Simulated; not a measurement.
## CsHgF3 (Pm-3m): zone-centre phonons and dielectric response

Perturbation theory with PBEsol in a plane-wave code on the PBEsol cell, ground state and force constants on a 6×6×6 mesh. The values are computed, spin-unpolarised, and not measurements.

It is cubic, Pm-3m (No. 221); conventional cell a = 4.572 Å, 19.11 Å³ an atom. Cs is surrounded by 12 F at 3.23 Å; Hg is surrounded by 6 F at 2.29 Å; F is surrounded by 2 Hg at 2.29 Å and 4 Cs at 3.23 Å.

```xyz
5
Lattice="4.5716 0.0000 0.0000 0.0000 4.5716 0.0000 0.0000 0.0000 4.5716" Properties=species:S:1:pos:R:3 pbc="T T T"
Cs    0.0000    0.0000    0.0000
Hg    2.2858    2.2858    2.2858
F     0.0000    2.2858    2.2858
F     2.2858    0.0000    2.2858
F     2.2858    2.2858    0.0000
```

Optical modes without the longitudinal term:

| ω (cm⁻¹) | degeneracy | IR intensity, summed over the level ((D/Å)²/amu) |
| --- | --- | --- |
| 57 | 3 | 1.07 |
| 75 | 3 | 0.00 |
| 94 | 3 | 10.09 |
| 347 | 3 | 15.85 |

The zone-centre optical frequencies run from 57 to 347 cm⁻¹, none imaginary (the rest of the zone wasn't tested). With the long-range field the highest mode reaches 404 cm⁻¹. Of the real levels 3 are infrared active, the strongest at 347 cm⁻¹.

The clamped-ion dielectric constant comes out as 3.33 in all directions. With the ions relaxed, ε⁰ is 15.3 in all directions. Born charges, averaged over directions: Cs +1.34, Hg +2.72, F -1.35 e.

For comparison, on the r2SCAN cell the mean ε∞ is 2.95 with r2SCAN (ground state on 6×6×6; least gap 1.23 eV), 3.24 with PBE (ground state on 6×6×6; least gap 0.67 eV).

Spin-orbit coupling is left out; in compounds of Pb, Bi, Tl or Hg it can lower a gap by up to about 1 eV, split its edges or invert the bands.

Timing: 8 timed runs behind this needed 2.3 to 62 s of wall time each (median 9.9 s), on 2 threads (processor not recorded). Among them: PBE band structure (5 atoms), 2.3 s; r2SCAN single point (5 atoms), 3.3 s; PBE relaxation (5 atoms), 5.6 s; PBEsol relaxation (5 atoms), 7.1 s; r2SCAN relaxation (5 atoms), 13 s; PBEsol phonon run, 62 s. Launch command: `dft run input.yaml --threads 2 --pin off --max-ram 18432MiB --backend cpu --events-out ev --progress --plain --runs-dir out`. This isn't a like-for-like benchmark. The program was a development build.
